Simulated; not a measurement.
Convergence test, AlCu₃

Theory: DFT PBE, scalar-relativistic, plane waves, PAW.

```cif
data_structure
_symmetry_space_group_name_H-M 'P 1'
_symmetry_Int_Tables_number 1
_cell_length_a 4.1596
_cell_length_b 5.0051
_cell_length_c 4.4515
_cell_angle_alpha 90.142
_cell_angle_beta 89.862
_cell_angle_gamma 89.682
_cell_volume 92.67
loop_
_atom_site_label
_atom_site_type_symbol
_atom_site_fract_x
_atom_site_fract_y
_atom_site_fract_z
_atom_site_occupancy
Al1 Al 0.00222 0.01632 0.66120 1
Al2 Al 0.52580 0.47532 0.31198 1
Cu1 Cu 0.99867 0.47024 0.66934 1
Cu2 Cu 0.51761 0.02042 0.35056 1
Cu3 Cu 0.97829 0.24717 0.10151 1
Cu4 Cu 0.00594 0.73410 0.17025 1
Cu5 Cu 0.54512 0.28998 0.82744 1
Cu6 Cu 0.53477 0.70663 0.85294 1
```

- Γ-centred k-mesh: 8×6×6
- occupation rule: Gaussian smearing, 0.1 eV
- spin treatment: unpolarised
- valence charge of the PAW sets: Al 3, Cu 19

The atoms are held and the plane-wave cutoff is swept. Energies are extrapolated to zero smearing and count from the reference run, 600 eV. The cell was strained and its atoms displaced at random, so that forces don't vanish. Pressure is positive in compression and holds a correction for the finite cutoff (Pulay stress).

Times are rough; the reference took 110 s on 2 threads of AMD EPYC (Zen 3), on a shared host, peak memory 1.3 GiB.

| cutoff (eV) | ΔE (meV/atom) | P (GPa) | largest change of a force component (eV/Å) | plane waves at Γ | wall time (s) |
| --- | --- | --- | --- | --- | --- |
| 200 | 11651 | 28.93 | 1.544 | 593 | 35 |
| 250 | ? | ? | ? | ? | ? |
| 300 | 221 | 25.62 | 0.134 | 1093 | 48 |
| 350 | 15.5 | 24.55 | 0.012 | 1381 | 57 |
| 420 | ? | ? | ? | ? | ? |
| 600 | 0.00 | 24.46 | 0.000 | 3093 | 110 |

Q: Fill in the withheld rows.

A: The withheld rows:

| cutoff (eV) | ΔE (meV/atom) | P (GPa) | largest change of a force component (eV/Å) | plane waves at Γ | wall time (s) |
| --- | --- | --- | --- | --- | --- |
| 250 | 1923 | 26.56 | 0.386 | 829 | 41 |
| 420 | 2.56 | 24.48 | 0.003 | 1807 | 71 |

7 further runs of this set didn't finish or converge.